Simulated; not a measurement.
A run of the program is set up as follows.

Contents of input.yaml:

```yaml
crystal:
  lattice:
    - [0.0, 2.995, 2.995]
    - [2.995, 0.0, 2.995]
    - [2.995, 2.995, 0.0]
  atoms:
    - { symbol: Bi, position: [0.0, 0.0, 0.0] }
    - { symbol: Se, position: [0.5, 0.5, 0.5] }
hamiltonian:
  xc: lda
  pseudopotentials: { kind: paw }
kpoints:
  mp_grid: { grid: [6, 6, 6] }
scf:
  occupations: { method: fermi_dirac, width: 0.05 }
output:
  forces: true
  stress: true
elastic:
  mode: clamped_ion
  stencil: two_point
```

Potentials or basis: built-in PAW.

Launch:

```bash
$ dft run input.yaml --threads 2 --pin off --max-ram 5632MiB --backend cpu --events-out ev --progress --plain --runs-dir out
```

Question: What does it give for the clamped-ion elastic constants C11, C12, C44?

Answer: 154, 32, 2 GPa.

Question: Estimate the Voigt bulk modulus.

Answer: 73 GPa.

Question: What does it give for the pressure?

Answer: 1.1 GPa.

Question: Estimate the band gap on the k mesh.

Answer: None (metal or under the smearing width).

Elastic tensor in Voigt notation (GPa, ions clamped, in the Cartesian axes of the cell as first typed):
```
154  32  32   0   0   0
 32 154  32   0   0   0
 32  32 154   0   0   0
  0   0   0   2   0   0
  0   0   0   0   2   0
  0   0   0   0   0   2
```

Caveat: elastic constants of metals need much finer meshes, so these are rough; spin-orbit coupling is left out, which moves the levels of the heavy elements; the PAW data sets come from PBE, with cores solved anew for the run's functional, which leaves a small shift of forces and pressure.

Timing: the LDA elastic-constant run behind this (2 atoms in its input) needed 5.3 s on 2 threads of Arm Neoverse V2, with a peak memory of 0.36 GiB. The host was shared with other jobs. The program was a development build.
